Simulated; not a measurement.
**Relativistic treatment of YIn**

```
Y In
1.0
     3.81000    0.00000    0.00000
     0.00000    3.81000    0.00000
     0.00000    0.00000    3.81000
Y In
1 1
Direct
  0.50000 0.50000 0.50000
  0.00000 0.00000 0.00000
```

Atom numbers follow the list: Y1, In2.

Conventional cell: a = 3.810 Å, b = 3.810 Å, c = 3.810 Å, α = 90.00°, β = 90.00°, γ = 90.00°. Around Y (atom 1) lie 8 In at 3.30 Å. In (atom 2) has 8 Y at 3.30 Å as nearest neighbours.

The cell is COD entry 1539397, as deposited and not checked against the literature; nothing was relaxed.

One fixed cell is solved with PBE by all-electron LAPW under different relativistic treatments. Pressure is positive in compression.

Numerical set-up: a Γ-centred 10×10×10 k mesh, Fermi–Dirac smearing of 0.03 eV, basis error target 0.5 meV/atom, no spin polarisation.

| setting | P (GPa) |
| --- | --- |
| scalar-relativistic | -1.90 |
| non-relativistic | -0.94 |
| with spin–orbit coupling | -1.95 |
| scalar-relativistic, point nuclei | -1.90 |

Cost: 4 timed runs behind this (inputs of 2 atoms) took 16 s to 2.8 min of wall time each, on one thread of Arm Neoverse V2 (where recorded). Some hosts were shared with other jobs. The program was a development build.
